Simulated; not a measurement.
**Electrostatic potentials at the Cl nuclei in CaH₈Cl₂O₄**

Cell: a Materials Project structure (computed, not necessarily an observed phase), taken as it stands.

Space group P-1 (No. 2); a = 6.4271, b = 6.5156, c = 8.5920 Å, α = 92.39°, β = 97.86°, γ = 110.41°.

```
site  Wyckoff  site symmetry       x       y       z
  Ca       2i              1  0.9884  0.1230  0.2560
  H3       2i              1  0.8114  0.6739  0.0770
  H5       2i              1  0.6516  0.7934  0.0100
  H7       2i              1  0.4415  0.0778  0.3229
  H9       2i              1  0.2982  0.8995  0.1807
 H11       2i              1  0.4068  0.5462  0.3412
 H13       2i              1  0.2980  0.5375  0.1651
 H15       2i              1  0.7570  0.4019  0.4040
 H17       2i              1  0.7686  0.2230  0.5215
Cl19       2i              1  0.7042  0.2906  0.0453
Cl21       2i              1  0.7713  0.7424  0.4209
 O23       2i              1  0.8131  0.8183  0.0458
 O25       2i              1  0.2867  0.9772  0.2784
 O27       2i              1  0.2695  0.4706  0.2651
 O29       2i              1  0.7395  0.2447  0.4089
```

One atom of each set is listed.

Level of theory: DFT, PBE, plane waves and PAW, scalar-relativistic, 420 eV cutoff, Γ-centred 4×4×3 k-points, Fermi–Dirac smearing 0.02 eV.

The potential at a nucleus is that of all electrons and the other nuclei. A higher potential binds the core electrons more strongly, so differences between sites of one element are the initial-state part of core-level shifts.

(1) Rank the Cl sites by the potential at the nucleus, lowest first, and give each against the lowest.
A. Cl21: 2 H at 2.19–2.23 Å, angle 76°; also 2 Ca at 2.92 Å
B. Cl19: 4 H at 2.14–2.34 Å; also 1 Ca at 2.91 Å

## Answers

(1) A (0.00 V), B (0.23 V).

The largest force is 0.4 eV/Å, so the atoms aren't at the calculated equilibrium and relaxing them would move these values.

Run time: the run behind this (30 atoms in its input) took 38 s (wall time) on one thread of Intel Xeon Platinum 8559C (Emerald Rapids). Launch command: `dft run input.yaml --threads 1 --pin off --max-ram 2560MiB --backend cpu --events-out ev --progress --plain --runs-dir out`. The host was shared, and the program was a development build.
